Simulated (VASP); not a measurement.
# SnSb (Stistaite) (R-3m) in VASP: a series of runs

Aim: see how the results for SnSb (Stistaite) move with the level of theory and the settings. Levels: RPBE+D3(BJ), PBE+D3(BJ), PBE, LDA. Tasks: single point.

All numbers are computed with VASP 6.6.1; they aren't measurements. Logs are shortened: lines on timing, memory, paths and dates and some standing lists are left out, and cuts for length are marked.

## 1. Starting point

It takes space group R-3m (No. 166, trigonal). The conventional cell has a = 4.307 Å, b = 4.307 Å, c = 10.721 Å, α = 90.00°, β = 90.00°, γ = 120.00°. Sb (site symmetry -3m) has 6 Sn at 3.06 Å as nearest neighbours. Sn (site symmetry -3m) has 6 Sb at 3.06 Å as nearest neighbours.

## 2. Single point, RPBE+D3(BJ)

INCAR reads:

```
PREC     = Accurate       # precision mode
ENCUT    = 520            # plane-wave cutoff, eV
EDIFF    = 1E-6           # SCF threshold, eV
ISMEAR   = 0              # smearing method
SIGMA    = 0.025          # smearing width, eV
LREAL    = False          # projectors in reciprocal space
LASPH    = True           # aspherical terms in the spheres
NELM     = 60             # most SCF steps
ALGO     = Normal         # electronic algorithm
ISIF     = 2              # what is computed and relaxed
LWAVE    = False          # write WAVECAR
LCHARG   = False          # write CHGCAR
GGA      = RP             # functional
IVDW     = 12             # dispersion correction
NBANDS   = 16             # bands
```

KPOINTS reads:

```
regular mesh
0
Gamma
  6 6 6
```

POSCAR reads:

```
SnSb
1.0
    2.1534146819      1.2432745463      3.5737473948
   -2.1534146819      1.2432745463      3.5737473948
    0.0000000000     -2.4865490925      3.5737473948
Sb Sn
1 1
Direct
    0.5000000000      0.5000000000      0.5000000000
    0.0000000000      0.0000000000      0.0000000000
```

Potentials or basis: VASP PAW PBE potentials, release 64 (Sb, Sn_d).

Command:

```
$ cat potpaw_PBE.64/Sb/POTCAR potpaw_PBE.64/Sn_d/POTCAR > POTCAR
$ mpirun -np 1 vasp_std > vasp.out
```

OUTCAR:

```text
PREC = Accurate
   ENCUT = 520
   EDIFF = 1E-6
   ISMEAR = 0
   LREAL = False
   LASPH = True
   NELM = 60
   ISIF = 2
   GGA = RP
   IVDW = 12
 IVDW          = 12

 ion  position               nearest neighbor table
   1  0.500  0.500  0.500-   2 3.06   2 3.06   2 3.06   2 3.06   2 3.06   2 3.06
   2  0.000  0.000  0.000-   1 3.06   1 3.06   1 3.06   1 3.06   1 3.06   1 3.06

  LATTYP: Found a trigonal (rhomboedric) cell.
 ALAT       =     4.3536877278
 COS(alpha) =     0.5107049933

  Lattice vectors:

 A1 = (   2.1534146819,   1.2432745463,   3.5737473948)
 A2 = (  -2.1534146819,   1.2432745463,   3.5737473948)
 A3 = (   0.0000000000,  -2.4865490925,   3.5737473948)

Analysis of symmetry for initial positions (statically):
=====================================================================
 Subroutine PRICEL returns:
 Original cell was already a primitive cell.

 Routine SETGRP: Setting up the symmetry group for a
 trigonal (rhombohedral) supercell.

 Subroutine GETGRP returns: Found 12 space group operations
 (whereof 12 operations were pure point group operations)
 out of a pool of 12 trial point group operations.

The static configuration has the point symmetry D_3d.

Analysis of symmetry for dynamics (positions and initial velocities):
=====================================================================
 Subroutine PRICEL returns:
 Original cell was already a primitive cell.

 Routine SETGRP: Setting up the symmetry group for a
 trigonal (rhombohedral) supercell.

 Subroutine GETGRP returns: Found 12 space group operations
 (whereof 12 operations were pure point group operations)
 out of a pool of 12 trial point group operations.

The dynamic configuration has the point symmetry D_3d.

 Subroutine INISYM returns: Found 12 space group operations
 (whereof 12 operations are pure point group operations),
 and found     1 'primitive' translations

----------------------------------------------------------------------------------------

                                     Primitive cell

  volume of cell :      57.4077

  direct lattice vectors                    reciprocal lattice vectors
     2.153414682  1.243274546  3.573747395     0.232189371  0.134054596  0.093272774
    -2.153414682  1.243274546  3.573747395    -0.232189371  0.134054596  0.093272774
     0.000000000 -2.486549092  3.573747395     0.000000000 -0.268109191  0.093272774

  length of vectors
     4.353687728  4.353687728  4.353687728     0.283870303  0.283870303  0.283870303

  position of ions in fractional coordinates (direct lattice)
     0.500000000  0.500000000  0.500000000
     0.000000000  0.000000000  0.000000000

  ion indices of the primitive-cell ions
   primitive index   ion index
                 1           1
                 2           2

----------------------------------------------------------------------------------------

 KPOINTS: regular mesh

Automatic generation of k-mesh.
 Grid dimensions read from file:
 generate k-points for:    6    6    6

 Generating k-lattice:

  Cartesian coordinates                     Fractional coordinates (reciprocal lattice)
     0.038698228  0.022342433  0.015545462     0.166666667  0.000000000  0.000000000
    -0.038698228  0.022342433  0.015545462     0.000000000  0.166666667  0.000000000
     0.000000000 -0.044684865  0.015545462     0.000000000  0.000000000  0.166666667

  Length of vectors
     0.047311717  0.047311717  0.047311717

  Shift w.r.t. Gamma in fractional coordinates (k-lattice)
     0.000000000  0.000000000  0.000000000

 Subroutine IBZKPT returns following result:
 ===========================================

 Found     32 irreducible k-points:

 Following reciprocal coordinates:
            Coordinates               Weight
  0.000000  0.000000  0.000000      1.000000
  0.166667  0.000000  0.000000      6.000000
  0.333333  0.000000  0.000000      6.000000
  0.500000  0.000000  0.000000      3.000000
  0.166667  0.166667  0.000000      6.000000
  0.333333  0.166667  0.000000     12.000000
[... 16 lines left out ...]
  0.500000  0.500000  0.166667      6.000000
 -0.333333  0.500000  0.166667     12.000000
 [... further k-points ...]
   k-points           NKPTS =     32   k-points in BZ     NKDIM =     32   number of bands    NBANDS=     16
   number of dos      NEDOS =    301   number of ions     NIONS =      2
   total plane-waves  NPLWV =  32768
   dimension x,y,z NGX =    32 NGY =   32 NGZ =   32
   dimension x,y,z NGXF=    64 NGYF=   64 NGZF=   64
   ions per type =               1   1
   NGX,Y,Z   is equivalent  to a cutoff of  12.22, 12.22, 12.22 a.u.
   NGXF,Y,Z  is equivalent  to a cutoff of  24.44, 24.44, 24.44 a.u.
 SYSTEM =  unknown system
   PREC   = accura    normal or accurate (medium, high low for compatibility)
   ISTART =      0    job   : 0-new  1-cont  2-samecut
   ICHARG =      2    charge: 1-file 2-atom 10-const
   ISPIN  =      1    spin polarized calculation?
   LNONCOLLINEAR =      F non collinear calculations
   LSORBIT =      F    spin-orbit coupling
   LASPH  =      T    aspherical Exc in radial PAW
   ENCUT  =  520.0 eV  38.22 Ry    6.18 a.u.   8.09  8.09  8.09*2*pi/ulx,y,z
   NELM   =     60;   NELMIN=  2; NELMDL= -5     # of ELM steps
   EDIFF  = 0.1E-05   stopping-criterion for ELM
   LREAL  =      F    real-space projection
   EDIFFG = 0.1E-04   stopping-criterion for IOM
   NSW    =      0    number of steps for IOM
   IBRION =     -1    ionic relax: 0-MD 1-quasi-New 2-CG
   NFREE  =      0    steps in history (QN), initial steepest desc. (CG)
   ISIF   =      2    stress and relaxation
   ISYM   =      2    0-nonsym 1-usesym 2-fastsym
   POTIM  = 0.5000    time-step for ionic-motion
   TEBEG  =    0.0;   TEEND  =   0.0 temperature during run
   PSTRESS=    0.0 pullay stress
   NELECT =      19.0000    total number of electrons
   NUPDOWN=      -1.0000    fix difference up-down
   EMIN   =  10.00;   EMAX   =-10.00  energy-range for DOS
   EFERMI =   0.00;   METHOD = LEGACY
   ISMEAR =     0;   SIGMA  =   0.03  broadening in eV -4-tet -1-fermi 0-gaus
   EFERMI_NEDOS =   21; number of points for ismear=-14 and -15
   IALGO  =     38    algorithm
   IMIX   =      4    mixing-type and parameters
     AMIX     =   0.40;   BMIX     =  1.00
     AMIX_MAG =   1.60;   BMIX_MAG =  1.00
  volume/ion in A,a.u.               =      28.70       193.70
  Fermi-wavevector in a.u.,A,eV,Ry     =   1.132408  2.139940 17.447389  1.282347
  Thomas-Fermi vector in A             =   2.269109
   LORBIT       =      0    0 simple, 1 ext, 2 COOP (PROOUT), +10 PAW based schemes
   GGA     = RP    functional components
   LHFCALC =     F    Hartree Fock is set to
   AEXX    =    0.0000 exact exchange contribution
   IVDW    =    12    specifies the selected vdW correction
   LEPSILON=     F    determine dielectric tensor
   LRPA    =     F    only Hartree local field effects (RPA)
 non-spin polarized calculation
 Gauss-broadening in eV      SIGMA  =   0.03
  energy-cutoff  :      520.00
  volume of cell :       57.41
 maximum number of plane-waves:      1559
   NGX = 17   NGY = 17   NGZ = 17

 number of electron      18.9999991 magnetization

 Free energy of the ion-electron system (eV)
  ---------------------------------------------------
  ext. energy  EPLUGINS =         0.00000000
  ---------------------------------------------------
  free energy    TOTEN  =        -7.20825862 eV

  energy without entropy =       -7.20742051  energy(sigma->0) =       -7.20783956

 E-fermi :   7.2895     XC(G=0):  -9.8048

 val. band max:        7.2678020379   @ k =   0.5000   0.0000   0.0000
 cond. band min:       7.2958453666   @ k =   0.5000   0.3333   0.1667
 fundamental gap:      0.0280433288
 Fermi energy:         7.2894878645

 k-point     1 :       0.0000    0.0000    0.0000
  band No.  band energies     occupation
      1     -14.0434      2.00000
      2     -14.0434      2.00000
      3     -14.0310      2.00000
      4     -14.0310      2.00000
      5     -14.0292      2.00000
      6      -4.2804      2.00000
[... 8 lines left out ...]
     15      12.8946      0.00000
     16      12.8946      0.00000

 k-point     2 :       0.1667    0.0000    0.0000
  band No.  band energies     occupation
      1     -14.0454      2.00000
      2     -14.0447      2.00000
      3     -14.0305      2.00000
      4     -14.0292      2.00000
      5     -14.0271      2.00000
      6      -3.9656      2.00000
[... 8 lines left out ...]
     15      13.3156      0.00000
     16      13.5158      0.00000

 k-point     3 :       0.3333    0.0000    0.0000
  band No.  band energies     occupation
      1     -14.0498      2.00000
      2     -14.0483      2.00000
      3     -14.0297      2.00000
      4     -14.0245      2.00000
      5     -14.0222      2.00000
      6      -3.0542      2.00000
[... 8 lines left out ...]
     15      15.0018      0.00000
     16      15.2045      0.00000

 k-point     4 :       0.5000    0.0000    0.0000
  band No.  band energies     occupation
      1     -14.0521      2.00000
      2     -14.0503      2.00000
      3     -14.0293      2.00000
      4     -14.0218      2.00000
      5     -14.0196      2.00000
      6      -2.0620      2.00000
[... 8 lines left out ...]
     15      17.0667      0.00000
     16      17.4403      0.00000
[... 324 lines left out ...]
 k-point    22 :      -0.1667    0.3333    0.1667
  band No.  band energies     occupation
      1     -14.0572      2.00000
      2     -14.0436      2.00000
      3     -14.0307      2.00000
      4     -14.0219      2.00000
      5     -14.0187      2.00000
      6      -2.3227      2.00000
[... 8 lines left out ...]
     15      16.5545      0.00000
     16      16.7897      0.00000

 k-point    23 :       0.5000    0.5000    0.1667
  band No.  band energies     occupation
      1     -14.0628      2.00000
      2     -14.0401      2.00000
      3     -14.0333      2.00000
      4     -14.0177      2.00000
      5     -14.0171      2.00000
      6      -1.8827      2.00000
[... 8 lines left out ...]
     15      17.4372      0.00000
     16      17.7686      0.00000

 k-point    24 :      -0.3333    0.5000    0.1667
  band No.  band energies     occupation
      1     -14.0618      2.00000
      2     -14.0417      2.00000
      3     -14.0313      2.00000
      4     -14.0207      2.00000
      5     -14.0148      2.00000
      6      -1.4473      2.00000
[... 8 lines left out ...]
     15      16.1121      0.00000
     16      18.9658      0.00000

 [... further k-points ...]

------------------------ aborting loop because EDIFF is reached ----------------------------------------

 Edisp (eV)   -4.08717

 E8    (eV) :    -2.7520

  FORCE on cell =-STRESS in cart. coord.  units (eV):
  Direction    XX          YY          ZZ          XY          YZ          ZX
  --------------------------------------------------------------------------------------
  -------------------------------------------------------------------------------------
  Total      -4.80992    -4.80992    -4.83499    -0.00000    -0.00000    -0.00000
  in kB    -134.23902  -134.23902  -134.93863    -0.00000    -0.00000    -0.00000
  external pressure =     -134.47 kB  Pullay stress =        0.00 kB

 VOLUME and BASIS-vectors are now :
 -----------------------------------------------------------------------------
  energy-cutoff  :      520.00
  volume of cell :       57.41
      direct lattice vectors                 reciprocal lattice vectors
     2.153414682  1.243274546  3.573747395     0.232189371  0.134054596  0.093272774
    -2.153414682  1.243274546  3.573747395    -0.232189371  0.134054596  0.093272774
     0.000000000 -2.486549092  3.573747395     0.000000000 -0.268109191  0.093272774

 POSITION                                       TOTAL-FORCE (eV/Angst)
 -----------------------------------------------------------------------------------
      0.00000      0.00000      5.36062        -0.000000     -0.000000     -0.000000
      0.00000      0.00000      0.00000         0.000000      0.000000      0.000000
 -----------------------------------------------------------------------------------
    total drift:                               -0.000000     -0.000000     -0.000000

  FREE ENERGIE OF THE ION-ELECTRON SYSTEM (eV)
  ---------------------------------------------------
  free  energy   TOTEN  =       -11.2954329554 eV

  energy  without entropy=      -11.2945948509  energy(sigma->0) =      -11.29501390
```

Run time: 14 s. Hardware: 1 thread of Intel Xeon Platinum 8488C (Sapphire Rapids), shared host; peak memory 0.19 GiB.

What came out:

```yaml
Free_energy: -11.2954 eV
Pressure: -13.4 GPa
Band_gap_on_the_k_mesh: none (metal or under the smearing width)
Dispersion_energy_per_atom: -2.044 eV
```

Caveat: the PAW data sets were made with another functional, which shifts forces and pressure a little; pairwise dispersion overbinds metals, which lowers pressure and volume. The run has no spin-orbit coupling, so splittings on Sb are missing.

## 3. Single point, PBE+D3(BJ)

INCAR reads:

```
PREC = Accurate ; ENCUT = 520
EDIFF = 1E-7 ; ISMEAR = 1
SIGMA = 0.15 ; LREAL = False
LASPH = True ; NELM = 60
ALGO = Fast ; ISIF = 2
LWAVE = False ; LCHARG = False
GGA = PE ; IVDW = 12
NBANDS = 16
```

KPOINTS reads:

```
Automatic mesh
0
Gamma
  5 5 5
```

POSCAR is that of step 2.

Potentials or basis: VASP PAW PBE potentials, release 64 (Sb, Sn_d).

Command:

```
$ cat potpaw_PBE.64/Sb/POTCAR potpaw_PBE.64/Sn_d/POTCAR > POTCAR
$ mpirun -np 1 vasp_std > vasp.out
```

Run time: 11 s. Hardware: 1 thread of Intel Xeon Platinum 8488C (Sapphire Rapids), shared host; peak memory 0.18 GiB.

It converged, with:

```yaml
Free_energy: -8.8131 eV
Pressure: -1.0 GPa
Band_gap_on_the_k_mesh: none (metal or under the smearing width)
Dispersion_energy_per_atom: -0.431 eV
```

Stress tensor (GPa, compression positive):
```
-0.68  0.00  0.00
 0.00 -0.68  0.00
 0.00  0.00 -1.54
```

Levels at points of the mesh, in eV from the Fermi level:
```
           k point  band 7  band 8  band 9  band 10  band 11  band 12  band 13  band 14
(0.00, 0.00, 0.00)   -2.44   -0.98   -0.79    -0.79     4.50     4.50     4.56     5.20
```

Caveat: pairwise dispersion overbinds metals, which lowers pressure and volume. The run has no spin-orbit coupling, so splittings on Sb are missing.

[end of part 1 of 2]
